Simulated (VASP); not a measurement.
Write the native input for VASP 6.6.1 that does the following.

```yaml
Task: band structure
Functional: PBE
Potentials_or_basis: VASP PAW PBE potentials, release 64 (Hf_pv, S)
Cutoff: 520 eV
k_mesh: 6 × 6 × 4
Occupations: gaussian, width 0.02 eV
Spin: spin-orbit coupling, no magnetisation
Ladder: free
Further_INCAR_settings: ALGO = Normal; EDIFF = 1e-06
```

Crystal: HfS2.

```
CELL_PARAMETERS angstrom
3.63966 0.00000 0.00000
-1.81983 3.15204 0.00000
0.00000 0.00000 6.05556
ATOMIC_POSITIONS crystal
Hf 0.00000 0.00000 0.00000
S 0.33333 0.66667 0.23605
S 0.66667 0.33333 0.76395
```

The cell is a database's computed one.

The input as run:

POSCAR

```
HfS2
1.0
    3.6396641800      0.0000000000      0.0000000000
   -1.8198320900      3.1520416411      0.0000000000
    0.0000000000      0.0000000000      6.0555624700
Hf S
1 2
Direct
    0.0000000000      0.0000000000      0.0000000000
    0.3333333333      0.6666666667      0.2360479500
    0.6666666667      0.3333333333      0.7639520500
```

INCAR.step1

```
ALGO = Normal ; EDIFF = 1E-6
ENCUT = 520 ; GGA = PE
GGA_COMPAT = F ; ISIF = 2
ISMEAR = 0 ; KPAR = 2
LASPH = T ; LCHARG = T
LMAXMIX = 4 ; LORBIT = 11
LREAL = F ; LSORBIT = T
LWAVE = F ; MAGMOM = 0 0 0 0 0 0 0 0 0
NELM = 60 ; PREC = Accurate
SIGMA = 0.02
```

KPOINTS.step1

```
k-points
0
Gamma
  6 6 4
```

INCAR.step2

```
ALGO = Normal ; EDIFF = 1E-6
ENCUT = 520 ; GGA = PE
GGA_COMPAT = F ; ICHARG = 11
ISIF = 2 ; ISMEAR = 0
KPAR = 2 ; LASPH = T
LCHARG = F ; LMAXMIX = 4
LORBIT = 11 ; LREAL = F
LSORBIT = T ; LWAVE = F
MAGMOM = 0 0 0 0 0 0 0 0 0 ; NELM = 60
PREC = Accurate ; SIGMA = 0.05
```

KPOINTS.step2

```
path GMKGALHA,LM,KH
10
line-mode
reciprocal
 0.0000000000  0.0000000000  0.0000000000  G
 0.5000000000  0.0000000000  0.0000000000  M

 0.5000000000  0.0000000000  0.0000000000  M
 0.3333333333  0.3333333333  0.0000000000  K

 0.3333333333  0.3333333333  0.0000000000  K
 0.0000000000  0.0000000000  0.0000000000  G

 0.0000000000  0.0000000000  0.0000000000  G
 0.0000000000  0.0000000000  0.5000000000  A

 0.0000000000  0.0000000000  0.5000000000  A
 0.5000000000  0.0000000000  0.5000000000  L

 0.5000000000  0.0000000000  0.5000000000  L
 0.3333333333  0.3333333333  0.5000000000  H

 0.3333333333  0.3333333333  0.5000000000  H
 0.0000000000  0.0000000000  0.5000000000  A

 0.5000000000  0.0000000000  0.5000000000  L
 0.5000000000  0.0000000000  0.0000000000  M

 0.3333333333  0.3333333333  0.0000000000  K
 0.3333333333  0.3333333333  0.5000000000  H
```

Potentials or basis: VASP PAW PBE potentials, release 64 (Hf_pv, S).

Run with:

```console
$ cat potpaw_PBE.64/Hf_pv/POTCAR potpaw_PBE.64/S/POTCAR > POTCAR
$ cp INCAR.step1 INCAR
$ cp KPOINTS.step1 KPOINTS
$ mpirun -np 2 vasp_ncl > vasp.out
$ cp INCAR.step2 INCAR
$ cp KPOINTS.step2 KPOINTS
$ mpirun -np 2 vasp_ncl > vasp.out
```

Run time: 91 s on 2 MPI ranks on Intel(R) Xeon(R) 6975P-C (Granite Rapids), on a shared host, peak memory 0.48 GiB a rank.
